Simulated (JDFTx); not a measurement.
# O (R-3m) in JDFTx: equation of state, part 2 of 2

JDFTx 1.7.0 (patched build). The steps go on from the part before.

### 8 Equation of state, PBE, 19.22 Å³/atom (volume scaled by 1.06)

File O.in:

```
lattice \
    3.2272711778    -3.2272711778     0.0000000000 \
    1.8632658833     1.8632658833    -3.7265317664 \
    7.1907755795     7.1907755795     7.1907755795
coords-type Lattice
ion O      0.0546147200     0.0546147200     0.0546147200 1
ion O      0.9453852800     0.9453852800     0.9453852800 1

ion-species pseudo/O.upf
elec-cutoff 42
elec-ex-corr gga-PBE
kpoint-folding 9 9 9
elec-smearing Fermi 0.0018374661
elec-n-bands 11
electronic-SCF nIterations 100 energyDiffThreshold 1e-08
electronic-minimize nIterations 30 energyDiffThreshold 1e-7
forces-output-coords Cartesian

dump-name run.$VAR
dump End Ecomponents EigStats BandEigs Kpoints Forces Stress ElecDensity Dtot KEdensity
```

On the command line:

```
jdftx -c 1 -i O.in -o O.out
```

It converged, with:

| Quantity | Value |
| --- | --- |
| Free energy | -866.7532 eV |
| Pressure | -5.6 GPa |
| Band gap on the k mesh | none (metal or under the smearing width) |

Caveat: spin is off for a triplet molecule; on so coarse a density grid forces on N, O, F and Zn can be off by 0.1 eV/Å.

### 9 Equation of state, PBE

Potentials or basis: PseudoDojo-SR-PBE-0.5-standard.

No new run: the results of the series are fitted here.

What came out:

```
Equilibrium volume                        : 16.93 Å³/atom (rough: see the caveat)
Bulk modulus at fixed shape and positions : 57 GPa (rough)
```

Energy against volume, from the lowest point:
| volume (Å³/atom) | energy (meV/atom) |
| --- | --- |
| 17.046 | 0.00 |
| 17.409 | 2.16 |
| 17.772 | 6.71 |
| 18.134 | 13.43 |
| 18.497 | 22.08 |
| 18.860 | 32.47 |
| 19.223 | 44.42 |

Caveat: the minimum lies near or beyond the end of the volumes run; spin is off for a triplet molecule; the cell was scaled at fixed shape and fractional positions, which overstates the stiffness of a crystal with free parameters, most of all of layers and chains.

### 10 Equation of state, PBE, 17.05 Å³/atom (volume scaled by 0.94)

File O.in:

```
lattice \
    3.1005789114    -3.1005789114     0.0000000000 \
    1.7901200692     1.7901200692    -3.5802401380 \
    6.9084889025     6.9084889025     6.9084889025
coords-type Lattice
ion O      0.0546147200     0.0546147200     0.0546147200 1
ion O      0.9453852800     0.9453852800     0.9453852800 1

ion-species pseudo/O.upf
elec-cutoff 42 336
elec-ex-corr gga-PBE
kpoint-folding 9 9 9
elec-smearing Fermi 0.0018374661
elec-n-bands 11
electronic-SCF nIterations 100 energyDiffThreshold 1e-09
electronic-minimize nIterations 30 energyDiffThreshold 1e-7
forces-output-coords Cartesian

dump-name run.$VAR
dump End Ecomponents EigStats BandEigs Kpoints Forces Stress
```

Potentials or basis: PseudoDojo-SR-PBE-0.5-standard with smoothed tails.

On the command line:

```
jdftx -c 1 -i O.in -o O.out
```

It converged, with:

- Free energy: -866.8383 eV
- Pressure: -0.4 GPa
- Largest force: 1.130 eV/Å
- Band gap on the k mesh: none (metal or under the smearing width)

Caveat: spin is off for a triplet molecule; forces of over 1 eV/Å show positions far from the minimum, so gaps and moduli don't describe the material at rest.

### 11 Equation of state, PBE, 17.41 Å³/atom (volume scaled by 0.96)

Changes to O.in since step 10:

```diff
@@ -1,5 +1,5 @@
 lattice \
-    3.1005789114    -3.1005789114     0.0000000000 \
-    1.7901200692     1.7901200692    -3.5802401380 \
-    6.9084889025     6.9084889025     6.9084889025
+    3.1224146935    -3.1224146935     0.0000000000 \
+    1.8027269638     1.8027269638    -3.6054539275 \
+    6.9571418358     6.9571418358     6.9571418358
 coords-type Lattice
```

On the command line:

```
jdftx -c 1 -i O.in -o O.out
```

The run converged. Its results:

* Free energy: -866.8340 eV
* Pressure: -1.5 GPa
* Largest force: 0.512 eV/Å
* Band gap on the k mesh: none (metal or under the smearing width)

Caveat: spin is off for a triplet molecule.

### 12 Equation of state, PBE, 17.77 Å³/atom (volume scaled by 0.98)

Changes to O.in since step 11:

```diff
@@ -1,5 +1,5 @@
 lattice \
-    3.1224146935    -3.1224146935     0.0000000000 \
-    1.8027269638     1.8027269638    -3.6054539275 \
-    6.9571418358     6.9571418358     6.9571418358
+    3.1439492685    -3.1439492685     0.0000000000 \
+    1.8151599565     1.8151599565    -3.6303199127 \
+    7.0051236405     7.0051236405     7.0051236405
 coords-type Lattice
```

Potentials or basis: PseudoDojo-SR-PBE-0.5-standard with smoothed tails.

On the command line:

```
jdftx -c 1 -i O.in -o O.out
```

It converged, with:

| Item | Value |
| --- | --- |
| Free energy | -866.8249 eV |
| Pressure | -2.6 GPa |
| Largest force | 0.064 eV/Å |
| Band gap on the k mesh | none (metal or under the smearing width) |

Caveat: spin is off for a triplet molecule.

### 13 Equation of state, PBE, 18.13 Å³/atom

Changes to O.in since step 12:

```diff
@@ -1,5 +1,5 @@
 lattice \
-    3.1439492685    -3.1439492685     0.0000000000 \
-    1.8151599565     1.8151599565    -3.6303199127 \
-    7.0051236405     7.0051236405     7.0051236405
+    3.1651928133    -3.1651928133     0.0000000000 \
+    1.8274249228     1.8274249228    -3.6548498455 \
+    7.0524569929     7.0524569929     7.0524569929
 coords-type Lattice
```

On the command line:

```
jdftx -c 1 -i O.in -o O.out
```

Results (log left out):

* Free energy: -866.8115 eV
* Pressure: -3.5 GPa
* Largest force: 0.600 eV/Å
* Band gap on the k mesh: none (metal or under the smearing width)

Caveat: spin is off for a triplet molecule.

### 14 Equation of state, PBE, 18.50 Å³/atom (volume scaled by 1.02)

Changes to O.in since step 13:

```diff
@@ -1,5 +1,5 @@
 lattice \
-    3.1651928133    -3.1651928133     0.0000000000 \
-    1.8274249228     1.8274249228    -3.6548498455 \
-    7.0524569929     7.0524569929     7.0524569929
+    3.1861549660    -3.1861549660     0.0000000000 \
+    1.8395274274     1.8395274274    -3.6790548546 \
+    7.0991633672     7.0991633672     7.0991633672
 coords-type Lattice
```

On the command line:

```
jdftx -c 1 -i O.in -o O.out
```

Results (log left out):

| Property | Result |
| --- | --- |
| Free energy | -866.7942 eV |
| Pressure | -4.3 GPa |
| Largest force | 1.100 eV/Å |
| Band gap on the k mesh | none (metal or under the smearing width) |

Caveat: spin is off for a triplet molecule; forces of over 1 eV/Å show positions far from the minimum, so gaps and moduli don't describe the material at rest.

### 15 Equation of state, PBE, 18.86 Å³/atom (volume scaled by 1.04)

Changes to O.in since step 14:

```diff
@@ -1,5 +1,5 @@
 lattice \
-    3.1861549660    -3.1861549660     0.0000000000 \
-    1.8395274274     1.8395274274    -3.6790548546 \
-    7.0991633672     7.0991633672     7.0991633672
+    3.2068448638    -3.2068448638     0.0000000000 \
+    1.8514727453     1.8514727453    -3.7029454905 \
+    7.1452631224     7.1452631224     7.1452631224
 coords-type Lattice
```

Potentials or basis: PseudoDojo-SR-PBE-0.5-standard with smoothed tails.

On the command line:

```
jdftx -c 1 -i O.in -o O.out
```

It converged, with:

```
Free energy            : -866.7735 eV
Pressure               : -5.0 GPa
Largest force          : 1.566 eV/Å
Band gap on the k mesh : none (metal or under the smearing width)
```

Caveat: spin is off for a triplet molecule; forces of over 1 eV/Å show positions far from the minimum, so gaps and moduli don't describe the material at rest.

### 16 Equation of state, PBE, 19.22 Å³/atom (volume scaled by 1.06)

Changes to O.in since step 15:

```diff
@@ -1,5 +1,5 @@
 lattice \
-    3.2068448638    -3.2068448638     0.0000000000 \
-    1.8514727453     1.8514727453    -3.7029454905 \
-    7.1452631224     7.1452631224     7.1452631224
+    3.2272711778    -3.2272711778     0.0000000000 \
+    1.8632658833     1.8632658833    -3.7265317664 \
+    7.1907755795     7.1907755795     7.1907755795
 coords-type Lattice
```

On the command line:

```
jdftx -c 1 -i O.in -o O.out
```

Results (log left out):

| Property | Result |
| --- | --- |
| Free energy | -866.7496 eV |
| Pressure | -5.6 GPa |
| Largest force | 2.002 eV/Å |
| Band gap on the k mesh | none (metal or under the smearing width) |

Caveat: spin is off for a triplet molecule; forces of over 1 eV/Å show positions far from the minimum, so gaps and moduli don't describe the material at rest.

### 17 Equation of state, PBE

Potentials or basis: PseudoDojo-SR-PBE-0.5-standard with smoothed tails.

No new run: the results of the series are fitted here.

Results:

| Property | Result |
| --- | --- |
| Equilibrium volume | 16.93 Å³/atom (rough: see the caveat) |
| Bulk modulus at fixed shape and positions | 57 GPa (rough) |

Energy against volume, from the lowest point:
```
volume (Å³/atom)  energy (meV/atom)
          17.046               0.00
          17.409               2.15
          17.772               6.70
          18.134              13.41
          18.497              22.05
          18.860              32.44
          19.223              44.38
```

Caveat: the minimum lies near or beyond the end of the volumes run; spin is off for a triplet molecule; the cell was scaled at fixed shape and fractional positions, which overstates the stiffness of a crystal with free parameters, most of all of layers and chains.
